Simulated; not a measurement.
A run of the program is set up as follows.

Contents of input.yaml:

```yaml
crystal:
  lattice:
    - [4.1521, 0.0, 0.0]
    - [-2.07605, 3.5958240791, 0.0]
    - [0.0, 0.0, 5.6719]
  atoms:
    - { symbol: Te, position: [0.6666666667, 0.3333333333, 0.75] }
    - { symbol: Te, position: [0.3333333333, 0.6666666667, 0.25] }
    - { symbol: Pd, position: [0.0, 0.0, 0.5] }
    - { symbol: Pd, position: [0.0, 0.0, 0.0] }
hamiltonian:
  xc: pbesol
  pseudopotentials: { kind: paw }
  hubbard: { sites: [{ species: Pd, l: d, u_eff: 8.0 }] }
kpoints:
  mp_grid: { grid: [7, 7, 5] }
scf:
  occupations: { method: fermi_dirac, width: 0.05 }
  n_extra_bands: 10
output:
  forces: true
  stress: true
  eigenvalues: true
  dos: { projected: true, de: 0.05, nscf_kmesh: { grid: [11, 11, 8] } }
```

Potentials or basis: built-in PAW.

Command:

```console
$ dft run input.yaml --threads 2 --pin off --max-ram 5632MiB --backend cpu --events-out ev --progress --plain --runs-dir out
```

**Question.** What does it give for the density of states at the Fermi level?

**Answer.** 1.48 states/eV per cell.

**Question.** What does it give for the pressure?

**Answer.** 0.0 GPa.

**Question.** What does it give for the band gap on the k mesh?

**Answer.** None (metal or under the smearing width).

Eigenvalues of the final occupation matrices:
| site | spin | trace | eigenvalues |
| --- | --- | --- | --- |
| site 1 | 1 | 4.79 | 0.92 0.92 0.98 0.99 0.99 |
| site 2 | 1 | 4.79 | 0.92 0.92 0.98 0.99 0.99 |

Caveat: U without spin polarisation on a metal has little footing; the PAW data sets come from PBE, with cores solved anew for the run's functional, which leaves a small shift of forces and pressure; the U is typed as a test and isn't derived for this compound. The run has no spin-orbit coupling, so splittings on Te are missing.

Run time: the run behind this (4 atoms in its input) took 11 s (wall time) on 2 threads of Arm Neoverse V1, with a peak memory of 0.5 GiB. The host was shared, so the time is rough. The program was a development build.
